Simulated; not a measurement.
# TaTe5Pt: relaxation and properties, part 3 of 3

This session takes TaTe5Pt and sets out to relax cell and atoms and see whether it has a gap, which orbitals make up the states near it and how charge is shared.

DFT PBE+D3(BJ), scalar-relativistic, plane waves, PAW.

## (5) Bands, states and charges

input.yaml

```yaml
crystal:
  lattice:
    - [1.8521858582, -6.5264888892, 0.0]
    - [1.8521858582, 6.5264888892, 0.0]
    - [0.0, 0.0, 15.5757056091]
  atoms:
    - { symbol: Ta, position: [0.5141751299, 0.4858248701, 0.75] }
    - { symbol: Ta, position: [0.4858248701, 0.5141751299, 0.25] }
    - { symbol: Te, position: [0.1773335689, 0.8226664311, 0.75] }
    - { symbol: Te, position: [0.8226664311, 0.1773335689, 0.25] }
    - { symbol: Te, position: [0.3853812325, 0.6146187675, 0.0814164503] }
    - { symbol: Te, position: [0.6146187675, 0.3853812325, 0.9185835497] }
    - { symbol: Te, position: [0.8981440099, 0.1018559901, 0.8513275978] }
    - { symbol: Te, position: [0.1018559901, 0.8981440099, 0.1486724022] }
    - { symbol: Te, position: [0.1018559901, 0.8981440099, 0.3513275978] }
    - { symbol: Te, position: [0.8981440099, 0.1018559901, 0.6486724022] }
    - { symbol: Te, position: [0.3853812325, 0.6146187675, 0.4185835497] }
    - { symbol: Te, position: [0.6146187675, 0.3853812325, 0.5814164503] }
    - { symbol: Pt, position: [0.0, 0.0, 0.0] }
    - { symbol: Pt, position: [0.0, 0.0, 0.5] }
basis:
  ecutwfc: 420
kpoints:
  mp_grid: { grid: [10, 10, 4] }
  band_path:
    path:
      - [[0.0, 0.0, 0.0], [-0.5, 0.5, 0.0], [-0.27013492, 0.72986508, 0.0]]
      - [[0.27013492, 0.27013492, 0.0], [0.0, 0.0, 0.0], [0.0, 0.0, 0.5], [0.27013492, 0.27013492, 0.5]]
      - [[-0.27013492, 0.72986508, 0.5], [-0.5, 0.5, 0.5], [-0.5, 0.5, 0.0]]
      - [[0.0, 0.0, 0.0], [0.0, 0.5, 0.0], [0.0, 0.5, 0.5], [0.0, 0.0, 0.5], [-0.5, 0.5, 0.5]]
    npoints: 10
hamiltonian:
  xc: pbe
  dispersion: d3bj
scf:
  occupations: { method: gaussian, width: 0.1 }
  n_extra_bands: 35
output:
  forces: true
  stress: true
  eigenvalues: true
  populations: true
  dos: { projected: true, de: 0.02, nscf_kmesh: { grid: [15, 15, 6] } }
  bader: false
```

Command:

```console
dft run input.yaml --threads 8 --pin off --max-ram 22528MiB --backend cpu --events-out ev --progress --plain --runs-dir out
```

Log:

```text
Warning: RAYON_NUM_THREADS=8 ignored (pool sized by the plan → 8); use --threads N
scf.n_extra_bands = 35 over 111 filled bands (N_el = 222.0): the run solves 146 bands
Engine: dft, aarch64-unknown-linux-gnu
Pseudopotentials: kind: paw
Pseudopotential: Ta, paw, valence charge 13, recommended cutoff 420 eV (normal), Ta.paw
Pseudopotential: Te, paw, valence charge 16, recommended cutoff 420 eV (normal), Te.paw
Pseudopotential: Pt, paw, valence charge 18, recommended cutoff 420 eV (normal), Pt.paw
Functional definition: PBE
  parameter kappa = 0.804
  parameter beta = 0.06672455060314922
  exchange = pbe_x(kappa = kappa, mu = beta*pi^2/3)
  correlation = pbe_c(beta = beta)
Crystal: 14 atoms, lattice volume = 376.567 Å³
Basis set: ecut = 420 eV, 7363 PW (Γ), exchange–correlation on 96×96×216 points (8 copies of the dense FFT grid, shifted against one another)
Bands: 146, of which v1, the nominal top of the filled ones, is band 111 counted from 1 (110 counted from 0)
Symmetry: 8 space group operations
Space group: Cmcm (ITA 63), of the structure as read, at distance tolerance 7.2e-5 Å
k-points: 93 of 400
Non-local potential: Ta, projectors of the file, l = 0: 3, l = 1: 2, l = 2: 2, l = 3: 1
Non-local potential: Te, projectors of the file, l = 0: 2, l = 1: 2, l = 2: 2, l = 3: 2
Non-local potential: Pt, projectors of the file, l = 0: 3, l = 1: 2, l = 2: 2, l = 3: 1
PAW form: soft (Blöchl's): semilocal exchange-correlation on the pseudo side does not see the compensation charge
PAW one-centre angular grid: Ta, 590 points (default); XC on 64 Gauss nodes
PAW one-centre angular grid: Te, 590 points (default); XC on 64 Gauss nodes
PAW one-centre angular grid: Pt, 590 points (default); XC on 64 Gauss nodes
Initial density: superposition of atomic densities (neutral atoms: chi_scale 0, normalization atom), corrected by the library's trained network
Initial wavefunctions: pseudopotential atomic-orbital guess
Functional: x = pbe(κ = 0.804, μ = 0.2195149727645171), c = pbe(β = 0.06672455060314922)
SCF iter   1: F=—  HF=-114721.908696 eV  |F-HF|=—  |Δ(HF+E_count)|=         —  Δρ=3.18e-3  dr2=5.10e-2  ethr=1.77e-3  ⟨swp⟩=6.0  Hψ=52844  notcnv=0  defer=1198
preconditioner: auto → LDOS  [metal: Δε(μ)=0.027 eV  Ē_g=9.652 eV  σ=0.100 eV  W_gap=0.15  n_scr=104 (ndim 8)  ℏωp=18.2 eV  f_vac=0.061  D(μ)=2.61/eV (n_scr^D=10)  β→1.0]
SCF iter   2: F=—  HF=-114721.951489 eV  |F-HF|=—  |Δ(HF+E_count)|=   4.28e-2  Δρ=3.50e-3  dr2=2.29e-1  ethr=2.30e-5  ⟨swp⟩=2.0  Hψ=24137  notcnv=0  defer=2432
SCF iter   3: F=—  HF=-114721.921835 eV  |F-HF|=—  |Δ(HF+E_count)|=   2.97e-2  Δρ=1.11e-3  dr2=2.08e-2  ethr=2.30e-5  ⟨swp⟩=2.0  Hψ=18179  notcnv=0  defer=2432
SCF iter   4: F=—  HF=-114721.919551 eV  |F-HF|=—  |Δ(HF+E_count)|=   2.28e-3  Δρ=2.82e-4  dr2=7.65e-4  ethr=9.35e-6  ⟨swp⟩=2.0  Hψ=13907  notcnv=0  defer=2432
SCF iter   5: F=—  HF=-114721.919362 eV  |F-HF|=—  |Δ(HF+E_count)|=   1.89e-4  Δρ=4.83e-5  dr2=1.11e-5  ethr=3.44e-7  ⟨swp⟩=2.0  Hψ=18360  notcnv=0  defer=2432
SCF iter   6: F=—  HF=-114721.919413 eV  |F-HF|=—  |Δ(HF+E_count)|=   5.11e-5  Δρ=1.49e-5  dr2=1.28e-6  ethr=5.01e-9  ⟨swp⟩=2.0  Hψ=21112  notcnv=0  defer=1455
SCF iter   7: F=-114721.919413 eV  HF=-114721.919413 eV  |F-HF|=4.38e-8  |Δ(HF+E_count)|=   2.30e-7  Δρ=4.38e-6  dr2=6.07e-8  ethr=4.50e-11  ⟨swp⟩=11.6  Hψ=81367  notcnv=0
SCF 1 converged in 7 iterations: F = -114721.919413 eV  dr2 = 6.07e-8
NSCF: frozen V_eff on 114 k-points
NSCF: frozen V_eff on 256 k-points
SCF converged after 7 iterations
Free energy (F): -114721.919413 eV
Harris-Foulkes:  -114721.919413 eV  (|F-HF|=4.38e-8)
Internal energy: -114721.906232 eV  (E = F + TS)
E sigma→0 (E₀):  -114721.912823 eV
Entropy (-TS):   -0.013182 eV (-0.942 meV/atom)
Fermi energy:    11.879582 eV
--- Per-component energies (eV) ---
  E_band       = -3239.856349
  E_kinetic    = 3823.633273
  E_local      = -19846.133779  (includes V_loc(G=0)·N_el)
  E_nonlocal   = -2674.540999
  E_hartree    = 11063.468316
  E_xc         = -2208.918536
  E_vxc        = -2062.832020  (∫ρ·V_xc dr)
  E_paw        = -82327.127743  (= ΣΔE_a)
  E_vpaw       = -4606.925242  (= ΣTr[D̂ρ^β])
  E_aug_tail   = -0.001095  (compensation charges beyond the density's cutoff)
  E_ewald      = -22545.148172
  E_disp       = -7.137497  (pairwise vdW)
  E_smearing   = -0.013182  (= −TS)
  E_closure    = -0.000000  (closes the sum)
  Σ components = -114721.919413   (vs F -114721.919413, Δ=0.00e0)
--- Forces (eV/Å), atoms counted from 1 ---
  atom   1  Ta     0.00000000    -0.00367590     0.00000000
  atom   2  Ta     0.00000000     0.00367590     0.00000000
  atom   3  Te     0.00000000     0.00368204     0.00000000
  atom   4  Te     0.00000000    -0.00368204     0.00000000
  atom   5  Te     0.00000000    -0.00034978     0.00182143
  atom   6  Te     0.00000000     0.00034978    -0.00182143
  atom   7  Te    -0.00000000    -0.00001107    -0.00110300
  atom   8  Te     0.00000000     0.00001107     0.00110300
  atom   9  Te     0.00000000     0.00001107    -0.00110300
  atom  10  Te    -0.00000000    -0.00001107     0.00110300
  atom  11  Te     0.00000000    -0.00034978    -0.00182143
  atom  12  Te     0.00000000     0.00034978     0.00182143
  atom  13  Pt     0.00000000     0.00000000    -0.00000000
  atom  14  Pt     0.00000000     0.00000000     0.00000000
  max |Σ_I F_I| component: 8.67e-19 eV/Å
--- Stress (GPa, compression-positive) ---
        0.001816       0.000000       0.000000
        0.000000      -0.023383       0.000000
        0.000000       0.000000      -0.006893
  P = ⅓ Tr σ = -0.0095 GPa (-0.095 kbar)
--- Band table (eV; the first three rows and the last of 93) ---
  k-point 0: bands = ["-86.8640", "-86.8640", "-56.4718", "-56.4718", "-41.1843", "-41.1843", "-41.0828", "-41.0828", "-41.0619", "-41.0619", "-25.3410", "-25.3409", "-25.3404", "-25.3397", "-25.3389", "-25.3389", "-25.3374", "-25.3367", "-25.2561", "-25.2550", "-25.2545", "-25.2535", "-25.2523", "-25.2522", "-25.2518", "-25.2517", "-25.2286", "-25.2279", "-25.2275", "-25.2266", "-25.1140", "-25.1111", "-25.0954", "-25.0923", "-25.0794", "-25.0792", "-25.0773", "-25.0772", "-25.0670", "-25.0669", "-25.0537", "-25.0535", "-25.0181", "-25.0181", "-25.0157", "-25.0157", "-25.0076", "-25.0076", "-25.0048", "-25.0048", "-25.0040", "-25.0040", "-25.0003", "-25.0003", "-24.9668", "-24.9668", "-24.9646", "-24.9646", "-24.9416", "-24.9416", "-23.0049", "-23.0048", "-22.9765", "-22.9765", "-22.8921", "-22.8920", "-1.6635", "-1.2873", "-0.8911", "0.0096", "0.3081", "0.3197", "0.6969", "1.0318", "1.0333", "1.3085", "5.7482", "5.7600", "6.0181", "6.2247", "6.7159", "6.7590", "6.9577", "7.2302", "7.2372", "7.4544", "7.6300", "7.9760", "8.1723", "8.1912", "8.5012", "8.5338", "8.6300", "9.5299", "9.6278", "9.6817", "9.7906", "9.8379", "9.8738", "10.0786", "10.2947", "10.5053", "10.5111", "10.7373", "10.9260", "11.5013", "11.5381", "11.6693", "12.0589", "12.0939", "12.1647", "12.7165", "12.8446", "13.0218", "13.1771", "13.3739", "13.7328", "13.7752", "13.9370", "14.1352", "14.3711", "14.5686", "14.7345", "14.9615", "15.0657", "15.1728", "16.2107", "16.3764", "16.4298", "16.7089", "16.8497", "17.1346", "17.6262", "18.0087", "18.5810", "18.8552", "19.0593", "19.0948", "19.2266", "19.3661", "19.3714", "19.5101", "19.6868", "19.7894", "20.1219", "20.2213"]
  k-point 1: bands = ["-86.8640", "-86.8640", "-56.4718", "-56.4718", "-41.1843", "-41.1843", "-41.0828", "-41.0828", "-41.0619", "-41.0619", "-25.3409", "-25.3409", "-25.3403", "-25.3399", "-25.3389", "-25.3389", "-25.3373", "-25.3368", "-25.2560", "-25.2553", "-25.2542", "-25.2536", "-25.2522", "-25.2522", "-25.2518", "-25.2517", "-25.2285", "-25.2281", "-25.2272", "-25.2267", "-25.1136", "-25.1116", "-25.0949", "-25.0927", "-25.0794", "-25.0792", "-25.0773", "-25.0772", "-25.0670", "-25.0669", "-25.0537", "-25.0535", "-25.0181", "-25.0181", "-25.0157", "-25.0157", "-25.0076", "-25.0076", "-25.0048", "-25.0048", "-25.0040", "-25.0040", "-25.0003", "-25.0003", "-24.9668", "-24.9668", "-24.9646", "-24.9646", "-24.9416", "-24.9416", "-23.0049", "-23.0048", "-22.9765", "-22.9765", "-22.8921", "-22.8920", "-1.6302", "-1.3898", "-0.7389", "-0.1554", "0.3167", "0.3200", "0.8338", "1.0321", "1.0330", "1.2434", "5.8008", "5.8144", "6.0430", "6.1068", "6.5580", "6.7403", "6.9561", "7.2312", "7.2362", "7.6606", "7.7154", "7.8832", "8.1524", "8.3140", "8.5051", "8.5281", "8.6960", "9.4015", "9.5522", "9.6593", "9.6773", "9.7592", "9.8641", "10.1172", "10.1201", "10.3986", "10.7792", "10.8966", "11.0582", "11.5273", "11.5327", "11.5338", "12.1593", "12.1988", "12.3172", "12.7032", "12.7361", "12.8922", "13.0942", "13.4524", "13.5081", "13.7802", "13.9838", "13.9899", "14.4985", "14.6596", "14.7157", "14.9802", "15.0529", "15.1310", "16.1785", "16.3497", "16.4797", "16.7974", "16.9547", "17.2747", "17.7288", "18.0834", "18.4312", "18.5045", "18.9096", "19.0524", "19.2752", "19.2966", "19.4612", "19.5881", "19.6270", "19.8409", "19.9163", "20.0650"]
  k-point 2: bands = ["-86.8640", "-86.8640", "-56.4718", "-56.4718", "-41.1843", "-41.1843", "-41.0828", "-41.0828", "-41.0619", "-41.0619", "-25.3409", "-25.3409", "-25.3401", "-25.3401", "-25.3389", "-25.3389", "-25.3370", "-25.3370", "-25.2557", "-25.2557", "-25.2539", "-25.2539", "-25.2522", "-25.2522", "-25.2518", "-25.2518", "-25.2283", "-25.2283", "-25.2269", "-25.2269", "-25.1126", "-25.1126", "-25.0937", "-25.0937", "-25.0793", "-25.0793", "-25.0772", "-25.0772", "-25.0669", "-25.0669", "-25.0536", "-25.0536", "-25.0181", "-25.0181", "-25.0157", "-25.0157", "-25.0076", "-25.0076", "-25.0048", "-25.0048", "-25.0040", "-25.0040", "-25.0003", "-25.0003", "-24.9668", "-24.9668", "-24.9646", "-24.9646", "-24.9416", "-24.9416", "-23.0049", "-23.0049", "-22.9765", "-22.9765", "-22.8920", "-22.8920", "-1.5337", "-1.5337", "-0.4534", "-0.4534", "0.3201", "0.3201", "1.0318", "1.0318", "1.0669", "1.0669", "5.9055", "5.9055", "5.9988", "5.9988", "6.5102", "6.5102", "7.2337", "7.2337", "7.3041", "7.3041", "7.9973", "7.9973", "8.2307", "8.2307", "8.5157", "8.5157", "8.9505", "8.9505", "9.6057", "9.6057", "9.6498", "9.6498", "9.9560", "9.9560", "10.2364", "10.2364", "10.9709", "10.9709", "11.2966", "11.2966", "11.5411", "11.5411", "12.4483", "12.4483", "12.4554", "12.4554", "12.6611", "12.6611", "13.1097", "13.1097", "13.7464", "13.7464", "13.8992", "13.8992", "14.6434", "14.6434", "14.8779", "14.8779", "15.0431", "15.0431", "16.2600", "16.2600", "16.6195", "16.6195", "17.4374", "17.4374", "17.8514", "17.8514", "18.2139", "18.2139", "19.0387", "19.0387", "19.1938", "19.1938", "19.5649", "19.5649", "19.7965", "19.7965", "19.7969", "19.7969"]
  k-point 92: bands = ["-86.8640", "-86.8640", "-56.4718", "-56.4718", "-41.1843", "-41.1843", "-41.0828", "-41.0828", "-41.0619", "-41.0619", "-25.3409", "-25.3409", "-25.3401", "-25.3401", "-25.3389", "-25.3389", "-25.3370", "-25.3370", "-25.2558", "-25.2558", "-25.2539", "-25.2539", "-25.2522", "-25.2522", "-25.2519", "-25.2519", "-25.2282", "-25.2282", "-25.2270", "-25.2270", "-25.1126", "-25.1126", "-25.0937", "-25.0937", "-25.0792", "-25.0792", "-25.0770", "-25.0770", "-25.0669", "-25.0669", "-25.0536", "-25.0536", "-25.0183", "-25.0183", "-25.0165", "-25.0165", "-25.0073", "-25.0073", "-25.0051", "-25.0051", "-25.0040", "-25.0040", "-25.0003", "-25.0003", "-24.9669", "-24.9669", "-24.9640", "-24.9640", "-24.9415", "-24.9415", "-23.0048", "-23.0048", "-22.9765", "-22.9765", "-22.8920", "-22.8920", "-1.2196", "-1.2196", "-0.3827", "-0.3827", "-0.2194", "-0.2194", "0.7582", "0.7582", "1.1792", "1.1792", "5.7827", "5.7827", "6.3519", "6.3519", "7.1824", "7.1824", "7.2356", "7.2356", "7.7288", "7.7288", "8.3703", "8.3703", "8.4573", "8.4573", "8.5284", "8.5284", "8.9280", "8.9280", "9.1804", "9.1804", "9.8579", "9.8579", "9.9033", "9.9033", "10.0863", "10.0863", "10.3417", "10.3417", "10.7080", "10.7080", "11.0030", "11.0030", "12.1768", "12.1768", "12.3070", "12.3070", "12.4843", "12.4843", "13.3556", "13.3556", "13.9238", "13.9238", "14.0164", "14.0164", "14.6775", "14.6775", "14.7324", "14.7324", "15.3890", "15.3890", "15.4827", "15.4827", "17.2205", "17.2205", "17.7139", "17.7139", "17.9529", "17.9529", "18.2045", "18.2045", "18.3838", "18.3838", "18.8775", "18.8775", "19.3337", "19.3337", "19.7243", "19.7243", "19.8585", "19.8585"]
--- Löwdin populations: 14 sites ---
  site symbol       q [e]
     0     Ta     12.7781
     1     Ta     12.7781
     2     Te     16.0218
     3     Te     16.0218
     4     Te     15.9481
     5     Te     15.9481
     6     Te     15.9876
     7     Te     15.9876
     8     Te     15.9876
     9     Te     15.9876
    10     Te     15.9481
    11     Te     15.9481
    12     Pt     17.8091
    13     Pt     17.8091
  spilling = 0.004681 (of n_electrons = 222.000000)
```

Wall time 4.4 min (8 threads of Arm Neoverse V1, shared host); peak memory 8.2 GiB.

Per atom:

| atom | Löwdin electrons |
| --- | --- |
| Ta1 | 12.78 |
| Ta2 | 12.78 |
| Te3 | 16.02 |
| Te4 | 16.02 |
| Te5 | 15.95 |
| Te6 | 15.95 |
| Te7 | 15.99 |
| Te8 | 15.99 |
| Te9 | 15.99 |
| Te10 | 15.99 |
| Te11 | 15.95 |
| Te12 | 15.95 |
| Pt13 | 17.81 |
| Pt14 | 17.81 |

The Löwdin counts miss 1.04 of the 222 electrons, which the atomic orbitals do not span, so they are no charges.

From bands.tsv, the levels nearest the Fermi level at the path's corners, in eV from the Fermi level:

```tsv
point	band 107	band 108	band 109	band 110	band 111	band 112	band 113	band 114
Γ	-0.34	-0.21	0.18	0.21	0.28	0.84	0.96	1.14
Y	-0.78	-0.51	-0.34	-0.12	0.28	0.59	0.61	1.14
C0	-1.58	-1.51	-1.46	-1.15	-0.91	-0.67	0.24	1.18
Σ0	-1.58	-1.51	-1.46	-1.15	-0.91	-0.67	0.24	1.18
Γ	-0.34	-0.21	0.18	0.21	0.28	0.84	0.96	1.14
Z	-0.34	-0.34	0.57	0.57	0.58	0.58	0.78	0.78
A0	-1.53	-1.53	-1.47	-1.47	-1.10	-1.10	1.16	1.16
E0	-1.53	-1.53	-1.47	-1.47	-1.10	-1.10	1.16	1.16
T	-0.88	-0.88	0.30	0.30	0.43	0.43	0.60	0.60
Y	-0.78	-0.51	-0.34	-0.12	0.28	0.59	0.61	1.14
Γ	-0.34	-0.21	0.18	0.21	0.28	0.84	0.96	1.14
S	-1.62	-1.54	-1.34	-1.21	-1.00	-0.70	0.38	1.09
R	-1.59	-1.59	-1.47	-1.47	-1.12	-1.12	1.38	1.38
Z	-0.34	-0.34	0.57	0.57	0.58	0.58	0.78	0.78
T	-0.88	-0.88	0.30	0.30	0.43	0.43	0.60	0.60
```

States per cell in windows of 1 eV, from dos.tsv and pdos.tsv (zero at the Fermi level):

```csv
from,to,total,Ta 5d,Te 5p,Pt 5d
-6,-5,10.39,0.57,6.29,2.51
-5,-4,12.49,0.59,6.24,4.71
-4,-3,11.10,0.95,5.06,4.29
-3,-2,13.87,1.97,7.38,3.54
-2,-1,13.39,2.32,8.71,1.63
-1,0,6.55,1.05,4.65,0.46
0,1,4.55,0.74,3.01,0.42
1,2,8.97,2.89,4.36,0.82
2,3,10.87,4.25,4.70,0.40
3,4,7.49,2.54,3.05,0.14
4,5,4.77,0.30,1.34,0.04
5,6,6.36,0.17,0.56,0.03
```

A further 154 or so states lie below the table's range.

## (6) Summary of results

This closing draws on all 3 parts. Changes of volume or cell count from the first structure of part 1.

| quantity | value |
| --- | --- |
| relaxed cell (conventional) | a = 3.704 Å, b = 13.053 Å, c = 15.576 Å, α = 90.00°, β = 90.00°, γ = 90.00° |
| space group (0.01 Å) | Cmcm (No. 63) |
| volume | 26.90 Å³/atom |
| gap | none (metal) |
| states at the Fermi level | 3.10 per eV per cell |

**Reading.** The cell shrank by 8.8 % in volume on relaxing. The shape changed too: the edges of the input's cell moved by -6.9, -6.9, +0.2 %. There is no gap at this level. Of the projected weight within 0.25 eV of the Fermi level, the largest part is Te 5p (73 %). Spin-orbit coupling is left out, which matters for the bands of Pt, Ta, Te.
